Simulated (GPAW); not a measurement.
# C (P6_3/mmc) in GPAW: further runs

One crystal, C, is run at these levels: LDA, r2SCAN+D4, PBE; tasks: single point, relaxation of cell and atoms.

The COD entry that gives the cell may itself be a prediction, so a difference from it is no test against experiment.

Everything below comes from runs of GPAW 26.7.0. Logs are shortened: lines on timing, memory, paths and dates and some standing lists are left out, and cuts for length are marked. The log counts tension as positive stress, the text compression.

## Step 1: Starting point

Symmetry: P6_3/mmc, No. 194, hexagonal system. Conventional cell: a = 2.522 Å, b = 2.522 Å, c = 8.237 Å, α = 90.00°, β = 90.00°, γ = 120.00°. C (site symmetry 3m) has 4 C at 1.54 Å as nearest neighbours. C (site symmetry 3m) has 4 C at 1.54 Å as nearest neighbours.

This is a hexagonal form of diamond, not graphite.

## Step 2: Single point, LDA

Contents of run.py:

```python
from ase.dft.bandgap import bandgap
from ase.io import write
from ase.spacegroup import crystal
from ase.units import GPa
from gpaw import GPAW, PW

# C 4f
# C 4e
atoms = crystal(['C', 'C'],
                basis=[[0.6666666667, 0.3333333333, 0.84375],
                       [0.0, 0.0, 0.90625]],
                spacegroup=194, setting=1,  # P6_3/mmc
                cellpar=[2.5221, 2.5221, 8.2371, 90.0, 90.0, 120.0],
                primitive_cell=True)

calc = GPAW(mode=PW(600),
            xc='LDA',
            kpts={'size': (10, 10, 3), 'gamma': True},
            occupations={'name': 'fermi-dirac', 'width': 0.05},
            nbands=32,
            convergence={'density': 1e-05, 'energy': 1e-05},
            maxiter=80,
            txt='gpaw.txt')
atoms.calc = calc
energy = atoms.get_potential_energy()
forces = atoms.get_forces()
stress = atoms.get_stress()
calc.write('gs.gpw')
write('result.traj', atoms)
print(f'Energy: {energy:.6f} eV')
print('Forces (eV/A):')
print(forces.round(4))
print('Stress (GPa):', (stress / GPa).round(3))
print('Fermi level:', round(calc.get_fermi_level(), 4), 'eV')
print(f'Gap: {bandgap(calc)[0]:.4f} eV, direct: {bandgap(calc, direct=True)[0]:.4f} eV')
```

Potentials or basis: the program's PAW data sets (release 1.2.1) made for this functional, pw.

Started as:

```bash
OMP_NUM_THREADS=1 python run.py
```

gpaw.txt:

```text
__  _  _
 | _ |_)|_||  |
 |__||  | ||/\| - 26.7.0

Input parameters:
  mode=PW(ecut=600.0),
  convergence={'density': 1e-05, 'energy': 1e-05},
  kpts=MonkhorstPack(size=(10, 10, 3), gamma=True),
  maxiter=80,
  nbands=32,
  occupations=Occupations(name='fermi-dirac', width=0.05),
  xc=XC(name='LDA')

Diagonalizing LCAO Hamiltonian
Converting LCAO to pw mode

       C
           C
           C
       C

       CC

        C
       C

Atoms  # Å, Bohr magnetons
|   | symbol |         x |        y |        z |    initial magnetic moments |
|---|--------|-----------|----------|----------|-----------------------------|
| 0 |      C |  1.261050 | 0.728068 | 6.950053 | ( 0.0000,  0.0000,  0.0000) |
| 1 |      C | -0.000000 | 1.456135 | 2.831503 | ( 0.0000,  0.0000,  0.0000) |
| 2 |      C | -0.000000 | 1.456135 | 1.287047 | ( 0.0000,  0.0000,  0.0000) |
| 3 |      C |  1.261050 | 0.728068 | 5.405597 | ( 0.0000,  0.0000,  0.0000) |
| 4 |      C |  0.000000 | 0.000000 | 7.464872 | ( 0.0000,  0.0000,  0.0000) |
| 5 |      C |  0.000000 | 0.000000 | 3.346322 | ( 0.0000,  0.0000,  0.0000) |
| 6 |      C |  0.000000 | 0.000000 | 0.772228 | ( 0.0000,  0.0000,  0.0000) |
| 7 |      C |  0.000000 | 0.000000 | 4.890778 | ( 0.0000,  0.0000,  0.0000) |

Unit cell  # Å
| periodic |         x |        y |        z |  lengths |     angles |
|----------|-----------|----------|----------|----------|------------|
|      yes |  2.522100 | 0.000000 | 0.000000 | 2.522100 |  90.000000 |
|      yes | -1.261050 | 2.184203 | 0.000000 | 2.522100 |  90.000000 |
|      yes |  0.000000 | 0.000000 | 8.237100 | 8.237100 | 120.000000 |

Number of symmetries: 12
Symmetry operations  # r_c * U_cc + t_c -> r_c
|    | kind |            matrix            |
|----|------|------------------------------|
|  0 |  σ   |  1, 1, 0,  0,-1, 0,  0, 0, 1 |
|  1 |  S6  |  1, 1, 0, -1, 0, 0,  0, 0,-1 |
|  2 |  E   |  1, 0, 0,  0, 1, 0,  0, 0, 1 |
|  3 |  C2  |  1, 0, 0, -1,-1, 0,  0, 0,-1 |
|  4 |  C2  |  0, 1, 0,  1, 0, 0,  0, 0,-1 |
|  5 |  C3  |  0, 1, 0, -1,-1, 0,  0, 0, 1 |
|  6 |  S6  |  0,-1, 0,  1, 1, 0,  0, 0,-1 |
|  7 |  σ   |  0,-1, 0, -1, 0, 0,  0, 0, 1 |
|  8 |  σ   | -1, 0, 0,  1, 1, 0,  0, 0, 1 |
|  9 |  i   | -1, 0, 0,  0,-1, 0,  0, 0,-1 |
| 10 |  C3  | -1,-1, 0,  1, 0, 0,  0, 0, 1 |
| 11 |  C2  | -1,-1, 0,  0, 1, 0,  0, 0,-1 |

BZ-sampling:
  Number of BZ points: 300
  Number of IBZ points: 36

  Monkhorst-Pack size: [10, 10, 3]
  Monkhorst-Pack shift: [0.05, 0.05, 0.0]

K-points  # in reciprocal-cell coordinates
|     |                                coordinates |     weight |
|-----|--------------------------------------------|------------|
|   0 | (  0.00000000,   0.00000000,   0.00000000) | 0.00333333 |
|   1 | (  0.00000000,   0.00000000,   0.33333333) | 0.00666667 |
|   2 | (  0.10000000,   0.00000000,  -0.33333333) | 0.02000000 |
|   3 | (  0.10000000,   0.00000000,   0.00000000) | 0.02000000 |
|   4 | (  0.10000000,   0.00000000,   0.33333333) | 0.02000000 |
|   5 | (  0.20000000,  -0.10000000,   0.00000000) | 0.02000000 |
|   6 | (  0.20000000,  -0.10000000,   0.33333333) | 0.04000000 |
|   7 | (  0.20000000,   0.00000000,  -0.33333333) | 0.02000000 |
|   8 | (  0.20000000,   0.00000000,   0.00000000) | 0.02000000 |
|   9 | (  0.20000000,   0.00000000,   0.33333333) | 0.02000000 |
| ... |                                            |            |
|  35 | (  0.50000000,   0.50000000,   0.33333333) | 0.02000000 |

Plane wave coefficients: 1535
Cutoff: 600.0 eV

Spin-components: 1 (collinear spins)
Bands:           32
Projectors:      40
Spin-degeneracy: 2
Datatype:        complex128

Density:
  Valence electrons: 32.0
  Components: 1
  Grid points: [15 15 48]
  Charge: 0.0  # |e|

Potential:
  Grid points: [15 15 48]

species:
  C:
    name:    Carbon
    Z:       6.0
    valence: 4
    core:    2
    charge:  0.0  # [|e|]
    compensation charges:
      type: gauss
      rc: 0.20  # [Å]
      lmax: 2
    cutoffs:
      filter: 1.14  # [Å]
      core: 1.14  # [Å]
    projectors
    | kind |    occ | energy [eV] | rcut [Å] |
    |------|--------|-------------|----------|
    |   2s |  2.000 |     -13.639 |    0.635 |
    |   2p |  2.000 |      -5.414 |    0.635 |
    |    s |        |      13.573 |    0.635 |
    |    p |        |      21.797 |    0.635 |
    |    d |        |       0.000 |    0.635 |

    Using partial waves for C as LCAO basis

Reference energy: -8150.420302  # eV

eigensolver:
  PPCG
  Converge bands: occupied
  niter=2

density mixing:
  MSR1-Mixer
  Pratt-step length: 0.05
  Maximum mixing coefficient: 0.75
  Old densities: 10
  SVD Regularization: 0.005
  Good broyden scale: 1.0
  Trust region scale: 1.0
  Backstep threshold: 4.0
  History deletion threshold: 6.0
  Fourier metric: weight=20.0, sigma=0.015

occupation numbers:
  Fermi-Dirac:
    width: 0.0500  # eV

poisson solver:
  ecut: 4800.0  # eV

xc functional:
  name: None

convergence criteria:
- Maximum integral of absolute [dens]ity change: 1e-05 electrons / valence electron
- Maximum [total energy] change in last 3 cyles: 1e-05 eV / valence electron
- Maximum integral of absolute [eigenst]ate change: 4e-08 eV^2 / valence electron
maximum number of iterations: 80

SCF iterations
|iter     | |      energy | eigst |  dens |
|---------|-|-------------|-------|-------|
|iter:   1| |  -83.534863 | +0.10 |       |
|iter:   2| |  -83.192375 | -2.56 | -0.79 |
|iter:   3| |  -80.989777 | -1.28 | -0.82 |
|iter:   4| |  -80.950854 | -2.48 | -1.50 |
|iter:   5| |  -80.952585 | -4.23 | -2.21 |
|iter:   6| |  -80.952603 | -5.73 | -3.33 |
|iter:   7| |  -80.952595c| -6.50 | -3.65 |
|iter:   8| |  -80.952595c| -8.33c| -4.15 |
|iter:   9| |  -80.952595c| -9.03c| -5.53c|

Converged in 9 steps
Energy contributions relative to reference atoms: (reference = -8150.420302)

Energy contributions:
  Kinetic:          68.479270
  Coulomb:         -64.186691
  Zero:              0.143403
  External:          0.000000
  Xc:              -85.388577
  Entropy:          -0.000000
  Spinorbit:         0.000000
  ----------------------------
  Free energy:     -80.952595
  Extrapolated:    -80.952595

dipole moment: (-9.965599, -17.260925, 0.000016)  # |e|*Ang

Fermi level: 13.814
Eigenvalues  # (at kpt = [0.000, 0.000, 0.000])
| band index |      eig [eV] | occ [0-2] |
|------------|---------------|-----------|
|          0 |        -9.530 |     2.000 |
|        ... |               |           |
|          8 |         8.917 |     2.000 |
|          9 |         9.984 |     2.000 |
|         10 |         9.984 |     2.000 |
|         11 |        10.209 |     2.000 |
|         12 |        10.209 |     2.000 |
|         13 |        11.719 |     2.000 |
[... 8 lines left out ...]
|         22 |        19.833 |     0.000 |
|         23 |        19.833 |     0.000 |
|        ... |               |           |
|         31 |        28.852 |     0.000 |

Gap: 4.380 eV
Transition (v -> c):
  (s=0, k=0, n=15, [0.00, 0.00, 0.00]) -> (s=0, k=22, n=16, [0.40, 0.00, 0.00])
Direct/indirect transitions are different
Direct gap: 5.139 eV
Transition at: (s=0, k=0, n=15, [0.00, 0.00, 0.00])

Forces  # eV/Ang
|        x |        y |        z |
|----------|----------|----------|
| -0.00000 |  0.00000 |  0.32581 |  # C    0
|  0.00000 |  0.00000 |  0.32581 |  # C    1
|  0.00000 |  0.00000 | -0.32581 |  # C    2
| -0.00000 | -0.00000 | -0.32581 |  # C    3
|  0.00000 |  0.00000 |  0.33112 |  # C    4
| -0.00000 | -0.00000 |  0.33112 |  # C    5
| -0.00000 | -0.00000 | -0.33112 |  # C    6
| -0.00000 |  0.00000 | -0.33112 |  # C    7

Stress tensor  # eV/Ang^3
|         x |         y |         z |
|-----------|-----------|-----------|
|  0.101866 | -0.000000 |  0.000000 |
| -0.000000 |  0.101866 | -0.000000 |
|  0.000000 | -0.000000 |  0.024086 |

# Writing to gs.gpw (mode='')
```

stdout:

```text
Energy: -80.952595 eV
Forces (eV/A):
[[-0.      0.      0.3258]
 [ 0.      0.      0.3258]
 [ 0.      0.     -0.3258]
 [-0.     -0.     -0.3258]
 [ 0.      0.      0.3311]
 [-0.     -0.      0.3311]
 [-0.     -0.     -0.3311]
 [-0.      0.     -0.3311]]
Stress (GPa): [16.321 16.321  3.859 -0.     0.    -0.   ]
Fermi level: 13.8139 eV
Gap: 4.3795 eV, direct: 5.1389 eV
```

Wall time 28 s (1 thread of Arm Neoverse V2, shared host); peak memory 0.19 GiB.

Results:

```yaml
Free_energy: -80.9526 eV
Pressure: -12.2 GPa
Largest_force: 0.331 eV/Å
Band_gap_on_the_k_mesh: 4.38 eV, indirect (least direct gap 5.14 eV)
```

Forces on the atoms (eV/Å):
```
C    0.000  0.000  0.326
C    0.000  0.000  0.326
C    0.000  0.000 -0.326
C    0.000  0.000 -0.326
C    0.000  0.000  0.331
C    0.000  0.000  0.331
C    0.000  0.000 -0.331
C    0.000  0.000 -0.331
```

Levels at points of the mesh, in eV from the valence-band top:
| k point | band 14 | band 15 | band 16 | band 17 | band 18 | band 19 |
| --- | --- | --- | --- | --- | --- | --- |
| (0.00, 0.00, 0.00) | -0.22 | 0.00 | 0.00 | 5.14 | 5.14 | 5.66 |
| (0.50, 0.50, 0.00) | -4.52 | -3.70 | -2.92 | 4.42 | 5.57 | 5.80 |

Caveat: the cutoff is short for stress and forces, so pressures can be off by a GPa or more; an odd mesh through Γ misses points on the zone boundary, where band edges often lie.

## Step 3: Relaxation of cell and atoms, r2SCAN+D4

Contents of run.py:

```python
from ase.calculators.mixing import SumCalculator
from ase.filters import FrechetCellFilter
from ase.io import read, write
from ase.optimize import LBFGS
from dftd4.ase import DFTD4
from gpaw import GPAW, PW

atoms = read('C.cif')

calc = GPAW(mode=PW(800),
            xc='MGGA_X_R2SCAN+MGGA_C_R2SCAN',
            kpts={'size': (7, 7, 2), 'gamma': True},
            occupations={'name': 'fermi-dirac', 'width': 0.05},
            nbands=32,
            convergence={'density': 1e-05, 'energy': 1e-05},
            maxiter=150,
            txt='gpaw.txt')
atoms.calc = SumCalculator([calc, DFTD4(method='r2scan')])
opt = LBFGS(FrechetCellFilter(atoms), trajectory='relax.traj', logfile='-')
done = opt.run(fmax=0.02, steps=60)
calc.write('gs.gpw')
write('result.traj', atoms)
print('Converged:', done)
print('Cell:', atoms.cell.cellpar().round(4))
print('Volume:', round(atoms.get_volume(), 4))
print(atoms.get_scaled_positions().round(5))
```

Contents of C.cif:

```cif
data_C
_cell_length_a 2.52210000
_cell_length_b 2.52210000
_cell_length_c 8.23710000
_cell_angle_alpha 90.00000000
_cell_angle_beta 90.00000000
_cell_angle_gamma 120.00000000
_space_group_name_H-M_alt 'P1'
_space_group_name_Hall 'P 1'
_space_group_IT_number 1
loop_
_space_group_symop_operation_xyz
'x,y,z'
loop_
_atom_site_label
_atom_site_type_symbol
_atom_site_symmetry_multiplicity
_atom_site_Wyckoff_symbol
_atom_site_fract_x
_atom_site_fract_y
_atom_site_fract_z
_atom_site_occupancy
C1 C 1 a 0.6666666667 0.3333333333 0.8437500000 1
C2 C 1 a 0.3333333333 0.6666666667 0.3437500000 1
C3 C 1 a 0.6666666667 0.3333333333 0.6562500000 1
C4 C 1 a 0.3333333333 0.6666666667 0.1562500000 1
C5 C 1 a 0.0000000000 0.0000000000 0.9062500000 1
C6 C 1 a 0.0000000000 0.0000000000 0.4062500000 1
C7 C 1 a 0.0000000000 0.0000000000 0.5937500000 1
C8 C 1 a 0.0000000000 0.0000000000 0.0937500000 1
```

Potentials or basis: GPAW PAW data sets (gpaw-data 1.2.1), pw.

Started as:

```bash
OMP_NUM_THREADS=1 python run.py
```

It took 13 min on 1 thread of Intel Xeon at 2.70GHz, shared host; peak memory 0.38 GiB.

Results (log left out):

| Quantity | Value |
| --- | --- |
| Free energy | -79.3641 eV |
| Relaxed volume | 5.61 Å³/atom |
| Relaxed cell | a = 2.504 Å, b = 2.504 Å, c = 8.262 Å, α = 90.00°, β = 90.00°, γ = 120.00° |
| Space group after relaxing (to 0.05 Å) | P6_3/mmc (No. 194) |
| Energy gained by relaxing | 3.2 meV/atom |
| Ionic steps | 7 |
| Pressure after relaxing | 0.2 GPa |
| Largest force after relaxing | 0.011 eV/Å |
| Band gap on the k mesh | 4.82 eV, indirect (least direct gap 5.59 eV) |
| Dispersion energy per atom | -0.089 eV |

Forces on the atoms (eV/Å):
```
C    0.000  0.000 -0.011
C    0.000  0.000 -0.011
C    0.000  0.000  0.011
C    0.000  0.000  0.011
C    0.000  0.000 -0.010
C    0.000  0.000 -0.010
C    0.000  0.000  0.010
C    0.000  0.000  0.010
```

Step by step:
| step | energy change (eV) | largest force (eV/Å) | pressure (GPa) | volume (Å³) |
| --- | --- | --- | --- | --- |
| 1 | 0.0000 | 0.3603 | -4.69 | 45.38 |
| 2 | -0.0115 | 0.0954 | -4.33 | 45.34 |
| 3 | -0.0157 | 0.0640 | -3.68 | 45.27 |
| 4 | -0.0190 | 0.1327 | -2.73 | 45.17 |
| 5 | -0.0238 | 0.1505 | -0.85 | 44.98 |
| 6 | -0.0252 | 0.0726 | 0.08 | 44.89 |
| 7 | -0.0256 | 0.0109 | 0.17 | 44.88 |

Final structure:
```xyz
8
Lattice="2.5045 0.0000 0.0000 -1.2522 2.1689 0.0000 0.0000 0.0000 8.2620" Properties=species:S:1:pos:R:3 pbc="T T T"
C     1.2522    0.7230    6.9775
C     0.0000    1.4459    2.8465
C     1.2522    0.7230    5.4156
C     0.0000    1.4459    1.2846
C     0.0000    0.0000    7.4944
C     0.0000    0.0000    3.3634
C     0.0000    0.0000    4.8986
C     0.0000    0.0000    0.7676
```

Levels at points of the mesh, in eV from the valence-band top:
```
           k point  band 14  band 15  band 16  band 17  band 18  band 19
(0.00, 0.00, 0.00)    -0.24     0.00     0.00     5.59     5.60     5.78
(0.00, 0.00, 0.50)    -0.70    -0.70    -0.70     6.42     6.42     6.42
```

Caveat: the k mesh is coarse; the real-space grid changes only in steps as the cell moves; the PAW data sets were made with another functional, which shifts forces and pressure a little; an odd mesh through Γ misses points on the zone boundary, where band edges often lie. r2SCAN opens gaps a little over a GGA but as a rule still falls short of measured ones.

## Step 4: Single point, PBE

Contents of run.py:

```python
from ase.dft.bandgap import bandgap
from ase.io import read, write
from ase.units import GPa
from gpaw import GPAW, PW

atoms = read('POSCAR')

calc = GPAW(mode=PW(800),
            xc='PBE',
            kpts={'size': (5, 5, 2), 'gamma': True},
            occupations={'name': 'fermi-dirac', 'width': 0.05},
            nbands=32,
            convergence={'density': 1e-05, 'energy': 1e-05},
            maxiter=60,
            txt='gpaw.txt')
atoms.calc = calc
energy = atoms.get_potential_energy()
forces = atoms.get_forces()
stress = atoms.get_stress()
calc.write('gs.gpw')
write('result.traj', atoms)
print(f'Energy: {energy:.6f} eV')
print('Forces (eV/A):')
print(forces.round(4))
print('Stress (GPa):', (stress / GPa).round(3))
print('Fermi level:', round(calc.get_fermi_level(), 4), 'eV')
print(f'Gap: {bandgap(calc)[0]:.4f} eV, direct: {bandgap(calc, direct=True)[0]:.4f} eV')
```

Contents of POSCAR:

```
C
1.0
    2.5221000000      0.0000000000      0.0000000000
   -1.2610500000      2.1842026709      0.0000000000
    0.0000000000      0.0000000000      8.2371000000
C
8
Direct
    0.6666666667      0.3333333333      0.8437500000
    0.3333333333      0.6666666667      0.3437500000
    0.6666666667      0.3333333333      0.6562500000
    0.3333333333      0.6666666667      0.1562500000
    0.0000000000      0.0000000000      0.9062500000
    0.0000000000      0.0000000000      0.4062500000
    0.0000000000      0.0000000000      0.5937500000
    0.0000000000      0.0000000000      0.0937500000
```

Started as:

```bash
OMP_NUM_THREADS=1 python run.py
```

Wall time 19 s (1 thread of Intel Xeon at 2.70GHz, shared host); peak memory 0.19 GiB.

The run converged, but some of its settings lie outside the range that counts as converged, so its numbers aren't taken as properties of the crystal.

Results:

* Free energy: -72.6171 eV
* Pressure: 2.0 GPa
* Largest force: 0.348 eV/Å
* Band gap on the k mesh: 4.41 eV, indirect (least direct gap 5.19 eV)

Caveat: the k mesh is coarse (spacing up to 0.58 Å⁻¹), so the values aren't converged; an odd mesh through Γ misses points on the zone boundary, where band edges often lie.
